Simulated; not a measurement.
Input and command of a calculation (plane waves; scalar-relativistic PAW potentials unless the input names others):

```yaml
crystal:
  lattice:
    - [12.5, 0.0, 0.0]
    - [0.0, 13.3, 0.0]
    - [0.0, 0.0, 10.14306999]
  atoms:
    - { symbol: Li, position: [0.5337561981, 0.5, 0.460066757] }
    - { symbol: Li, position: [0.3915308738, 0.2898652634, 0.1586582577] }
    - { symbol: Li, position: [0.5302281659, 0.6346396747, 0.7961768747] }
    - { symbol: S, position: [0.4426242719, 0.5, 0.6948894552] }
    - { symbol: Li, position: [0.4289051938, 0.5, 0.937804257] }
    - { symbol: Li, position: [0.3915308738, 0.7101347366, 0.1586582577] }
    - { symbol: Li, position: [0.5302281659, 0.3653603253, 0.7961768747] }
    - { symbol: S, position: [0.6643912465, 0.5, 0.2949999223] }
    - { symbol: Li, position: [0.5836794201, 0.6502447625, 0.2526703524] }
    - { symbol: Li, position: [0.3573926232, 0.3858478057, 0.5581631137] }
    - { symbol: Li, position: [0.6207127638, 0.5, 0.0756654857] }
    - { symbol: S, position: [0.5132382772, 0.353258739, 0.0157013537] }
    - { symbol: S, position: [0.4158094845, 0.6568256533, 0.3639450016] }
    - { symbol: Li, position: [0.5836794201, 0.3497552375, 0.2526703524] }
    - { symbol: Li, position: [0.3573926232, 0.6141521943, 0.5581631137] }
    - { symbol: Li, position: [0.4463348986, 0.5, 0.2459442151] }
    - { symbol: S, position: [0.5132382772, 0.646741261, 0.0157013537] }
    - { symbol: S, position: [0.4158094845, 0.3431743467, 0.3639450016] }
basis:
  ecutwfc: 420
kpoints:
  mp_grid: { grid: [1, 1, 4] }
hamiltonian:
  xc: pbe
scf:
  occupations: { method: fixed }
  max_iter: 80
output:
  forces: true
  eigenvalues: true
  stress: true
```

```bash
dft run input.yaml --threads 4 --pin off --max-ram 9216MiB --backend cpu --events-out ev --progress --plain --runs-dir out
```

Abridged log:
```
Pseudopotentials: kind: paw
Pseudopotential: Li, paw, valence charge 3, recommended cutoff 420 eV (normal)
Pseudopotential: S, paw, valence charge 6, recommended cutoff 420 eV (normal)
Functional definition: PBE
Crystal: 18 atoms, lattice volume = 1686.285 Å³
Basis set: ecut = 420 eV, 32925 PW (Γ), exchange–correlation on 180×180×144 points (8 copies of the dense FFT grid, shifted against one another)
Bands: 54, of which v1, the nominal top of the filled ones, is band 36 counted from 1 (35 counted from 0)
Symmetry: 2 space group operations
Space group: Pm (ITA 6), of the structure as read, at distance tolerance 1.2e-4 Å
k-points: 3 of 4 (time reversal used)
Initial density: superposition of atomic densities (neutral atoms: chi_scale 0, normalization atom), corrected by the library's trained network
Initial wavefunctions: pseudopotential atomic-orbital guess
Functional: x = pbe(κ = 0.804, μ = 0.21951497), c = pbe(β = 0.06672455)
SCF iter   1: F=—  HF=-7885.646449 eV  |F-HF|=—  |Δ(HF+E_count)|=         —  Δρ=1.09e-3  dr2=1.19e-1  ethr=1.77e-3  ⟨swp⟩=6.0  Hψ=625  notcnv=0  defer=40
SCF iter   2: F=—  HF=-7885.622357 eV  |F-HF|=—  |Δ(HF+E_count)|=   2.41e-2  Δρ=5.48e-4  dr2=8.16e-3  ethr=1.65e-4  ⟨swp⟩=3.0  Hψ=258  notcnv=0  defer=48
SCF iter   3: F=—  HF=-7885.624459 eV  |F-HF|=—  |Δ(HF+E_count)|=   2.10e-3  Δρ=1.88e-4  dr2=1.39e-3  ethr=1.13e-5  ⟨swp⟩=3.3  Hψ=199  notcnv=0  defer=15
automatic band count: iteration 3 solves 43 bands in place of 54: the levels show a gap, and the empty bands left out lie too high to hold charge; the band table lists the bands solved (type scf.n_extra_bands for more)
SCF iter   4: F=—  HF=-7885.626190 eV  |F-HF|=—  |Δ(HF+E_count)|=   1.73e-3  Δρ=8.44e-5  dr2=2.50e-4  ethr=1.93e-6  ⟨swp⟩=4.0  Hψ=182  notcnv=0  defer=15
SCF iter   5: F=—  HF=-7885.626449 eV  |F-HF|=—  |Δ(HF+E_count)|=   2.59e-4  Δρ=1.87e-5  dr2=1.20e-5  ethr=3.48e-7  ⟨swp⟩=3.0  Hψ=197  notcnv=0  defer=15
SCF iter   6: F=—  HF=-7885.626810 eV  |F-HF|=—  |Δ(HF+E_count)|=   3.61e-4  Δρ=3.78e-6  dr2=3.69e-7  ethr=1.67e-8  ⟨swp⟩=2.0  Hψ=205  notcnv=0  defer=15
SCF iter   7: F=-7885.626810 eV  HF=-7885.626810 eV  |F-HF|=2.44e-8  |Δ(HF+E_count)|=   2.12e-7  Δρ=1.19e-6  dr2=2.88e-8  ethr=1.39e-10  ⟨swp⟩=17.0  Hψ=730  notcnv=0
SCF 1 converged in 7 iterations: F = -7885.626810 eV  dr2 = 2.88e-8
SCF converged after 7 iterations
Free energy (F): -7885.626810 eV
Harris-Foulkes:  -7885.626810 eV  (|F-HF|=2.44e-8)
Internal energy: -7885.626810 eV  (E = F + TS)
E sigma→0 (E₀):  -7885.626810 eV
Fermi energy:    -2.942451 eV
--- Forces (eV/Å), atoms counted from 1 ---
  atom   1  Li    -0.01082691     0.00000000     0.00077056
  atom   2  Li     0.00050351    -0.00080778    -0.00520561
  atom   3  Li    -0.00461210     0.00481318     0.00319754
  atom   4  S      0.01511335     0.00000000     0.00530442
  atom   5  Li    -0.01256489     0.00000000     0.00083562
  atom   6  Li     0.00050351     0.00080778    -0.00520561
  atom   7  Li    -0.00461210    -0.00481318     0.00319754
  atom   8  S     -0.01001957     0.00000000     0.00443227
  atom   9  Li     0.00024385     0.00137255    -0.00064632
  atom  10  Li     0.00479359    -0.00710691    -0.00074682
  atom  11  Li    -0.00027109     0.00000000     0.00076627
  atom  12  S      0.00357667     0.01670820    -0.01254555
  atom  13  S      0.00383249    -0.00977974     0.00179166
  atom  14  Li     0.00024385    -0.00137255    -0.00064632
  atom  15  Li     0.00479359     0.00710691    -0.00074682
  atom  16  Li     0.00200659     0.00000000     0.01621227
  atom  17  S      0.00357667    -0.01670820    -0.01254555
  atom  18  S      0.00383249     0.00977974     0.00179166
--- Stress (GPa, compression-positive) ---
       -0.009164       0.000000       0.000167
        0.000000       0.000323       0.000000
        0.000168       0.000000      -0.012400
  P = ⅓ Tr σ = -0.0071 GPa (-0.071 kbar)
```

One setting here is unusual or wrong in general: fixed occupations typed without regard to the gap (scf.occupations: {"method": "gaussian", "width": 0.05} → {"method": "fixed"}). For this cell it did little harm to the result: the run converged in 7 SCF iterations with an energy at zero smearing within 0.01 meV/atom of the reference's, pressure -0.01 GPa (averaged over a cell that holds vacuum), largest force 0.021 eV/Å, gap on the mesh 2.32 eV. A reference run on usual settings, whose relaxation ended at this geometry, converged, and the end of its own relaxation has pressure -0.01 GPa (averaged over a cell that holds vacuum), largest force 0.021 eV/Å, gap on the mesh 2.32 eV.

The run took 4.6 s on 4 threads of Intel(R) Xeon(R) Platinum 8488C (Sapphire Rapids) (shared host), peak memory 1.6 GiB.